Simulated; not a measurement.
**AlAs with Te replacing As: Gradients around a point defect**

Defect: Te replacing As, cell charge +1, 54 atoms; a supercell of AlAs (zinc blende type, F-43m) built from an entry of the Crystallography Open Database (COD), with all atoms left at the host's positions.

Space group F-43m (No. 216); a = 16.9824 Å.

```
site  Wyckoff  site symmetry       x       y       z
 Al1      16e            .3m  0.4167  0.0833  0.4167
 Al3      24g           2.mm  0.7500  0.0833  0.7500
 Al5      48h            ..m  0.7500  0.9167  0.5833
Al14       4d           -43m  0.7500  0.7500  0.7500
Al18      16e            .3m  0.0833  0.5833  0.9167
  Te       4a           -43m  0.5000  0.0000  0.5000
As29      48h            ..m  0.6667  0.0000  0.6667
As32      16e            .3m  0.8333  0.8333  0.6667
As36      16e            .3m  0.1667  0.6667  0.8333
As42      24f           2.mm  0.0000  0.6667  0.0000
```

One atom of each set is listed; the run and its k-mesh use a cell of 54 atoms with edges of 12.01, 12.01, 12.01 Å.

Method: Kohn–Sham DFT, PBE, plane waves and PAW, scalar-relativistic, 420 eV cutoff, Γ-centred 2×2×2 k-points, Fermi–Dirac smearing 0.01 eV, cell charge +1.

V_zz is the principal component of the electric field gradient with the largest magnitude, η = (V_xx − V_yy)/V_zz and C_Q = eQV_zz/h.

Moments used: Q(27Al) = 146.6 mb; Q(75As) = 311.0 mb. A dash for C_Q marks nuclei without such a moment.

Task: What gradients do the nuclei at and around the defect feel?

Result: The run is not spin-polarised.

```json
{"site": "Te", "atoms alike": "1", "distance (Å)": "0.00", "V_zz (10²¹ V/m²)": "0.00", "η": "–", "C_Q (MHz)": "–"}
{"site": "Al1", "atoms alike": "4", "distance (Å)": "2.45", "V_zz (10²¹ V/m²)": "1.29", "η": "0.00", "C_Q (MHz)": "4.57"}
{"site": "As29", "atoms alike": "12", "distance (Å)": "4.00", "V_zz (10²¹ V/m²)": "2.84", "η": "0.13", "C_Q (MHz)": "21.3"}
{"site": "Al5", "atoms alike": "12", "distance (Å)": "4.69", "V_zz (10²¹ V/m²)": "0.14", "η": "0.98", "C_Q (MHz)": "0.483"}
{"site": "As42", "atoms alike": "6", "distance (Å)": "5.66", "V_zz (10²¹ V/m²)": "-0.27", "η": "0.31", "C_Q (MHz)": "-2.06"}
{"site": "Al3", "atoms alike": "6", "distance (Å)": "6.17", "V_zz (10²¹ V/m²)": "-0.26", "η": "0.47", "C_Q (MHz)": "-0.904"}
{"site": "As36", "atoms alike": "4", "distance (Å)": "6.93", "V_zz (10²¹ V/m²)": "-0.70", "η": "0.00", "C_Q (MHz)": "-5.29"}
{"site": "As32", "atoms alike": "4", "distance (Å)": "6.93", "V_zz (10²¹ V/m²)": "-0.64", "η": "0.00", "C_Q (MHz)": "-4.79"}
{"site": "Al18", "atoms alike": "4", "distance (Å)": "7.35", "V_zz (10²¹ V/m²)": "0.021", "η": "0.00", "C_Q (MHz)": "0.076"}
{"site": "Al14", "atoms alike": "1", "distance (Å)": "7.35", "V_zz (10²¹ V/m²)": "0.00", "η": "–", "C_Q (MHz)": "0"}
```

In the pure host every site is cubic and has no gradient, so all of these come from the defect and its images; values under about 0.05 can also be numerical noise.

The impurity has 4 Al at 2.45 Å.

The defect repeats with the cell of 54 atoms, so it feels its images. Al3, As36, As32, Al18 and Al14 lie about as near to a second image as to the first, so V_zz and η there (zeros too) aren't those beside a lone defect. A uniform background compensates the cell's charge. Without spin–orbit coupling the gradients at and beside Te can be off by some per cent, at some sites by more. The neighbours have not yet relaxed around the defect (largest force 2.7 eV/Å), and relaxing can change the values around it severalfold. Where η is near 1 the sign of V_zz means little.

Timing: a run of the calculation behind this (54 atoms in its input) needed 41 s (wall time) on 4 threads of Arm Neoverse V1, with a peak memory of 4.9 GiB. Command: `dft run input.yaml --threads 4 --pin off --max-ram 8192MiB --backend cpu --events-out ev --progress --plain --runs-dir out`. The machine was shared, so the time is rough. The program was a development build.
